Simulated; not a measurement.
Input and output of a single-point calculation on Mg₂PbO₄ (Pbam) from a database of computed structures (a plane-wave code, HSE06). Cell and atoms come from a relaxation with r2SCAN.

Input file:
```yaml
crystal:
  lattice:
    - [5.2135469739, 0.0, 0.0]
    - [0.0, 10.1580391852, 0.0]
    - [0.0, 0.0, 3.1631947463]
  atoms:
    - { symbol: Mg, position: [0.0206379438, 0.2846965103, 0.0] }
    - { symbol: Mg, position: [0.4793620562, 0.7846965103, 0.0] }
    - { symbol: Mg, position: [0.5206379438, 0.2153034897, 0.0] }
    - { symbol: Mg, position: [0.9793620562, 0.7153034897, 0.0] }
    - { symbol: Pb, position: [0.0, 0.0, 0.5] }
    - { symbol: Pb, position: [0.5, 0.5, 0.5] }
    - { symbol: O, position: [0.2284289625, 0.8218730918, 0.5] }
    - { symbol: O, position: [0.2131153533, 0.0975875692, 0.0] }
    - { symbol: O, position: [0.2868846467, 0.5975875692, 0.0] }
    - { symbol: O, position: [0.2715710375, 0.3218730918, 0.5] }
    - { symbol: O, position: [0.7284289625, 0.6781269082, 0.5] }
    - { symbol: O, position: [0.7131153533, 0.4024124308, 0.0] }
    - { symbol: O, position: [0.7868846467, 0.9024124308, 0.0] }
    - { symbol: O, position: [0.7715710375, 0.1781269082, 0.5] }
kpoints:
  mp_grid: { grid: [4, 2, 4] }
  band_path:
    path:
      - [0.0, 0.0, 0.0]
      - [0.5, 0.0, 0.0]
      - [0.5, 0.5, 0.0]
      - [0.0, 0.5, 0.0]
      - [0.0, 0.0, 0.5]
      - [0.5, 0.0, 0.5]
      - [0.5, 0.5, 0.5]
      - [0.0, 0.5, 0.5]
    npoints: 1
hamiltonian:
  xc: hse06
scf:
  occupations: { method: fixed }
  n_extra_bands: 7
output:
  forces: true
  stress: true
  eigenvalues: true
  write_density: true
  write_potential: true
  elf: true
  volumetric_format: npy
```

Task: What wall time did it need on 1 × NVIDIA H100 80GB HBM3 with 2 threads of AMD EPYC 7R13 Processor (Zen 3), on a shared host, load about 1.6 per core, and how much host memory at the peak?

Result: About 50 s, with a peak of 3.1 GiB.

The log, with set-up remarks and timings taken out:
```
Functional definition: HSE06
Crystal: 14 atoms, lattice volume = 167.521 Å³
Basis set: ecut = 420 eV, 3263 PW (Γ)
Bands: 65, of which v1, the nominal top of the filled ones, is band 58 counted from 1 (57 counted from 0)
Symmetry: 8 space group operations
Space group: Pbam (ITA 55)
k-points: 18 of 32
Exchange kernel: α = 0.2500, screened, ω = 0.2079 Å⁻¹, Wigner–Seitz truncation, v(0) = 1028.0761 eV·Å³, q-mesh 4×2×4
preconditioner: auto → none  [insulator: Δε(μ)=2.580 eV  ℏωp=26.3 eV]
hybrid outer 1: dexx = +5.060e-2 eV, tail = 2.10e-4 eV
hybrid outer 2: dexx = +1.708e-6 eV, tail = 6.50e-8 eV, Δε = 2.77e-3 eV, ΔF = 1.39e-2 eV/Å
hybrid outer 3: dexx = +8.110e-10 eV, tail = 4.63e-10 eV, Δε = 2.62e-5 eV, ΔF = 1.11e-4 eV/Å
Free energy (F): -36059.867127 eV
Fermi energy:    6.686061 eV
--- Per-component energies (eV) ---
  E_band       = -1610.224302
  E_kinetic    = 2310.384554
  E_local      = -10708.539098
  E_nonlocal   = 1465.397161
  E_hartree    = 3947.542841
  E_xc         = -917.348135
  E_vxc        = -930.432138
  E_exx        = -425.497596
  E_paw        = -23085.808900
  E_vpaw       = -791.144912
  E_ewald      = -8646.326438
  E_core_change = 0.309020
--- Forces (eV/Å), atoms counted from 1 ---
  atom   1  Mg      0.01359    -0.01752      0.00000
  atom   2  Mg    -0.01359    -0.01752      0.00000
  atom   3  Mg      0.01359      0.01752      0.00000
  atom   4  Mg    -0.01359      0.01752      0.00000
  atom   5  Pb      0.00000      0.00000      0.00000
  atom   6  Pb      0.00000      0.00000      0.00000
  atom   7  O     -0.11892      0.23849      0.00000
  atom   8  O     -0.24925    -0.21402      0.00000
  atom   9  O       0.24925    -0.21402      0.00000
  atom  10  O       0.11892      0.23849      0.00000
  atom  11  O     -0.11892    -0.23849      0.00000
  atom  12  O     -0.24925      0.21402      0.00000
  atom  13  O       0.24925      0.21402      0.00000
  atom  14  O       0.11892    -0.23849      0.00000
--- Stress (GPa, compression-positive) ---
       -1.626806       0.000000       0.000000
        0.000000      -2.025220       0.000000
        0.000000       0.000000      -1.590429
  P = ⅓ Tr σ = -1.7475 GPa (-17.475 kbar)
--- Band table (eV; the first three rows and the last of 18) ---
  k-point 0: bands = […, 5.7418, 5.8917, 6.0641, 6.0748, 6.3078, 6.3166, 9.2843, 11.3179, 14.0966, 14.4550, …]
  k-point 1: bands = […, 5.4470, 5.8088, 5.8268, 5.8975, 5.9521, 6.1966, 11.2042, 11.4872, 15.0549, 15.4670, …]
  k-point 2: bands = […, 5.0618, 5.2119, 5.6868, 5.6984, 5.7435, 6.6861, 11.2714, 12.3079, 14.7279, 15.4327, …]
  k-point 17: bands = […, 5.3143, 5.3143, 5.5750, 5.5750, 5.9513, 5.9513, 11.7588, 11.7588, 15.3818, 15.3818, …]
```

The rows of the band table are 0: (0, 0, 0) = Γ, 1: (0, 0, 1/4), 2: (0, 0, -1/2) = Z, 17: (-1/2, -1/2, -1/2) = R.

Levels at the listed points, from bands.tsv (eV from the Fermi energy, bands near the gap, counted from 0):
```tsv
# k_distance	band_53	band_54	band_55	band_56	band_57	band_58	band_59	band_60	band_61
# fermi_ev = 6.686061
# [0, 0, 0] at k_distance = 0.000000
# [0.5, 0, 0] at k_distance = 0.602583
# [0.5, 0.5, 0] at k_distance = 0.911854
# [0, 0.5, 0] at k_distance = 1.514437
# [0, 0, 0.5] at k_distance = 2.554647
# [0.5, 0, 0.5] at k_distance = 3.157229
# [0.5, 0.5, 0.5] at k_distance = 3.466501
# [0, 0.5, 0.5] at k_distance = 4.069084
# levels_relative_to = fermi_ev
0.000	-0.794	-0.622	-0.611	-0.378	-0.369	2.598	4.632	7.411	7.769
0.603	-1.154	-0.536	-0.536	-0.386	-0.386	4.023	4.023	7.463	7.463
0.912	-1.139	-0.749	-0.749	-0.528	-0.528	4.146	4.146	7.348	7.348
1.514	-0.998	-0.751	-0.751	-0.461	-0.461	3.641	3.641	7.886	7.886
2.555	-1.474	-0.999	-0.988	-0.943	0.000	4.585	5.622	8.042	8.747
3.157	-1.324	-1.265	-1.265	-0.616	-0.616	4.992	4.992	8.616	8.616
3.467	-1.372	-1.111	-1.111	-0.735	-0.735	5.073	5.073	8.696	8.696
4.069	-1.322	-1.086	-1.086	-0.585	-0.585	5.135	5.135	8.398	8.398
```
In order the rows are Γ, X, S, Y, Z, U, R, T.

Planar averages along the third cell vector, from rho_z.tsv and v_z.tsv (valence density with its augmentation; electrostatic potential energy of an electron, of which only differences have a meaning):

| z (Å) | ρ (e/Å³) | v_es (eV) |
| --- | --- | --- |
| 0.00 | 1.540 | -1.57 |
| 0.26 | 1.023 | 0.78 |
| 0.40 | 0.642 | 3.12 |
| 0.66 | 0.283 | 7.10 |
| 0.79 | 0.275 | 7.45 |
| 1.05 | 0.443 | 5.54 |
| 1.19 | 0.603 | 4.27 |
| 1.45 | 0.908 | 2.52 |
| 1.58 | 0.957 | 2.27 |
| 1.85 | 0.776 | 3.23 |
| 1.98 | 0.603 | 4.27 |
| 2.24 | 0.331 | 6.79 |
| 2.37 | 0.275 | 7.45 |
| 2.64 | 0.389 | 5.48 |
| 2.77 | 0.642 | 3.12 |
| 3.03 | 1.388 | -0.94 |

With HSE06 the valence top lies at Z and the conduction bottom at Γ, 2.60 eV higher; the smallest vertical gap, at Γ, is 2.97 eV. Edges are sought over the mesh and the listed points. With the atoms held, the mean pressure is -1.7 GPa (compression positive). (The program warns that its thresholds are loose for a hybrid's stress.) The largest force is 0.33 eV/Å.

No spin polarisation and no zero-point or thermal motion.

Spin-orbit coupling is left out; in compounds of Pb, Bi, Tl or Hg it can lower a gap by up to about 1 eV, split its edges or invert the bands.

The meshes of the hybrids are coarse, so their gaps aren't converged to the digits shown.
